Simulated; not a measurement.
A plane-wave DFT run (scalar-relativistic PAW potentials unless the input names others): input and command.

```yaml
crystal:
  lattice:
    - [4.5011395094, 0.0, 0.0]
    - [0.0, 4.5011395094, 0.0]
    - [0.0, 0.0, 2.9159293191]
  atoms:
    - { symbol: Ti, position: [0.5, 0.5, 0.0] }
    - { symbol: Ti, position: [0.0, 0.0, 0.5] }
    - { symbol: O, position: [0.6958653682, 0.6958653682, 0.5] }
    - { symbol: O, position: [0.8041346318, 0.1958653682, 0.0] }
    - { symbol: O, position: [0.1958653682, 0.8041346318, 0.0] }
    - { symbol: O, position: [0.3041346318, 0.3041346318, 0.5] }
basis:
  ecutwfc: 420
kpoints:
  mp_grid: { grid: [6, 6, 10] }
hamiltonian:
  xc: pbe
  hubbard: { sites: [{ species: Ti, l: d, u_eff: 4.0 }] }
scf:
  occupations: { method: gaussian, width: 0.02 }
  convergence: { dr2_threshold: 1.0e-20 }
  max_iter: 80
output:
  forces: true
  eigenvalues: true
  stress: true
relax:
  adjacent_minimum: "off"
  f_tol: 0.008
  max_steps: 40
```

```bash
dft run input.yaml --threads 1 --pin off --max-ram 2560MiB --backend cpu --events-out ev --progress --plain --runs-dir out
```

Abridged log:
```
Basis set: ecut = 420 eV, 1161 PW (Γ), exchange–correlation on 64×64×40 points (8 copies of the dense FFT grid, shifted against one another)
Bands: 30, of which v1, the nominal top of the filled ones, is band 24 counted from 1 (23 counted from 0)
Symmetry: 16 space group operations
k-points: 60 of 360
SCF iter   1: F=—  HF=-7271.295588 eV  |F-HF|=—  |Δ(HF+E_count)|=         —  Δρ=1.06e-1  dr2=6.56e0  ethr=3.10e-3  ⟨swp⟩=5.6  Hψ=7287  notcnv=0
SCF iter   2: F=—  HF=-7270.337938 eV  |F-HF|=—  |Δ(HF+E_count)|=   9.58e-1  Δρ=5.24e-2  dr2=9.60e-1  ethr=3.10e-3  ⟨swp⟩=2.7  Hψ=3588  notcnv=0  defer=92
SCF iter   3: F=—  HF=-7270.306523 eV  |F-HF|=—  |Δ(HF+E_count)|=   3.14e-2  Δρ=2.56e-2  dr2=2.86e-1  ethr=2.00e-3  ⟨swp⟩=2.0  Hψ=2674  notcnv=0  defer=92
SCF iter   4: F=—  HF=-7270.356911 eV  |F-HF|=—  |Δ(HF+E_count)|=   5.04e-2  Δρ=7.67e-3  dr2=3.58e-2  ethr=5.96e-4  ⟨swp⟩=2.0  Hψ=2618  notcnv=0  defer=92
SCF iter   5: F=—  HF=-7270.361687 eV  |F-HF|=—  |Δ(HF+E_count)|=   4.78e-3  Δρ=1.64e-3  dr2=2.51e-3  ethr=7.47e-5  ⟨swp⟩=2.4  Hψ=2991  notcnv=0  defer=92
SCF iter   6: F=—  HF=-7270.363002 eV  |F-HF|=—  |Δ(HF+E_count)|=   1.31e-3  Δρ=3.96e-4  dr2=9.03e-5  ethr=5.22e-6  ⟨swp⟩=2.0  Hψ=2974  notcnv=0  defer=92
SCF iter   7: F=—  HF=-7270.363046 eV  |F-HF|=—  |Δ(HF+E_count)|=   4.40e-5  Δρ=8.66e-5  dr2=4.64e-6  ethr=1.88e-7  ⟨swp⟩=2.1  Hψ=2524  notcnv=0  defer=92
SCF iter   8: F=—  HF=-7270.363046 eV  |F-HF|=—  |Δ(HF+E_count)|=   6.35e-7  Δρ=4.32e-5  dr2=1.10e-6  ethr=9.66e-9  ⟨swp⟩=2.1  Hψ=2976  notcnv=0  defer=92
   ...
SCF iter  12: F=—  HF=-7270.366553 eV  |F-HF|=—  |Δ(HF+E_count)|=  9.09e-13  Δρ=2.97e-10  dr2=4.56e-17  ethr=2.90e-18 (applied; sched 1.00e-12)  ⟨swp⟩=2.0  Hψ=2293  notcnv=0  defer=92
SCF iter  13: F=—  HF=-7270.366553 eV  |F-HF|=—  |Δ(HF+E_count)|=  9.09e-13  Δρ=6.93e-11  dr2=2.65e-18  ethr=9.19e-19 (applied; sched 1.00e-12)  ⟨swp⟩=1.0  Hψ=1708  notcnv=0  defer=92
SCF iter  14: F=—  HF=-7270.366553 eV  |F-HF|=—  |Δ(HF+E_count)|=  9.09e-13  Δρ=2.63e-11  dr2=3.89e-19  ethr=9.19e-19 (applied; sched 1.00e-12)  ⟨swp⟩=1.0  Hψ=1708  notcnv=0  defer=92
SCF iter  15: F=—  HF=-7270.366553 eV  |F-HF|=—  |Δ(HF+E_count)|=  1.82e-12  Δρ=8.12e-12  dr2=3.66e-20  ethr=9.19e-19 (applied; sched 1.00e-12)  ⟨swp⟩=1.0  Hψ=1708  notcnv=0  defer=92
SCF iter  16: F=—  HF=-7270.366553 eV  |F-HF|=—  |Δ(HF+E_count)|=  9.09e-13  Δρ=6.26e-12  dr2=2.22e-20  ethr=1.00e-12  ⟨swp⟩=4.3  Hψ=2932  notcnv=0
SCF iter  17: F=—  HF=-7270.366553 eV  |F-HF|=—  |Δ(HF+E_count)|=  9.09e-13  Δρ=5.09e-12  dr2=1.37e-20  ethr=9.19e-19 (applied; sched 1.00e-12)  ⟨swp⟩=1.0  Hψ=1708  notcnv=0  defer=92
SCF iter  18: F=—  HF=-7270.366553 eV  |F-HF|=—  |Δ(HF+E_count)|=    0.00e0  Δρ=4.64e-12  dr2=1.15e-20  ethr=1.00e-12  ⟨swp⟩=1.0  Hψ=2040  notcnv=0
SCF iter  19: F=-7270.366553 eV  HF=-7270.366553 eV  |F-HF|=0.00e0  |Δ(HF+E_count)|=    0.00e0  Δρ=3.62e-12  dr2=7.11e-21  ethr=1.00e-12  ⟨swp⟩=1.0  Hψ=2040  notcnv=0
SCF 3 converged in 19 iterations: F = -7270.366553 eV  dr2 = 7.11e-21
relax step   3: F+E_penalty+E_count = -7270.36655320 eV  Δ(F+E_penalty+E_count) = -9.992e-4 eV  max|allowed force component| = 6.489e-4 eV/Å  Δτ_max = 0.0043 Å  (19 SCF iters, accepted)
SCF converged after 19 iterations
Free energy (F): -7270.366553 eV
Harris-Foulkes:  -7270.366553 eV  (|F-HF|=0.00e0)
Internal energy: -7270.366553 eV  (E = F + TS)
E sigma→0 (E₀):  -7270.366553 eV
Fermi energy:    11.578884 eV
--- Forces (eV/Å), atoms counted from 1 ---
  atom   1  Ti     0.00000000     0.00000000     0.00000000
  atom   2  Ti     0.00000000     0.00000000     0.00000000
  atom   3  O      0.00064890     0.00064890     0.00000000
  atom   4  O     -0.00064890     0.00064890     0.00000000
  atom   5  O      0.00064890    -0.00064890     0.00000000
  atom   6  O     -0.00064890    -0.00064890     0.00000000
--- Stress (GPa, compression-positive) ---
       22.134167       0.000000       0.000000
        0.000000      22.134167       0.000000
        0.000000       0.000000      27.103804
  P = ⅓ Tr σ = 23.7907 GPa (237.907 kbar)
Occupation matrices written to <dir>
--- Relaxed structure (3 steps of the walk, 3 accepted, 0 SCFs on fresh bases) ---
  F+E_penalty+E_count = -7270.36655320 eV   max|allowed force component| = 6.489e-4 eV/Å
  atoms:
    - { symbol: Ti, position: [0.49999999, 0.49999999, 0.0] }
    - { symbol: Ti, position: [0.0, 0.0, 0.5] }
    - { symbol: O, position: [0.69713917, 0.69713917, 0.5] }
    - { symbol: O, position: [0.80286082, 0.19713917, 0.0] }
    - { symbol: O, position: [0.19713917, 0.80286082, 0.0] }
    - { symbol: O, position: [0.30286082, 0.30286082, 0.5] }
```

One setting here is needlessly strict: a threshold far tighter than needed (scf.convergence.dr2_threshold: not typed → 1e-20). It leaves the result as it was and can only cost iterations: the run converged in 54 SCF iterations over all its steps (reference: 19) with an energy at zero smearing within 0.01 meV/atom of the reference's, pressure 23.79 GPa, largest force 0.001 eV/Å, gap on the mesh 2.41 eV. A reference run from the same start on usual settings converged, and the end of its own relaxation has pressure 23.79 GPa, largest force 0.000 eV/Å, gap on the mesh 2.41 eV (its cell was held, or driven to that pressure on purpose).

Time: 35 s on 1 thread of Arm Neoverse V2, with other jobs on the host, peak memory 0.44 GiB.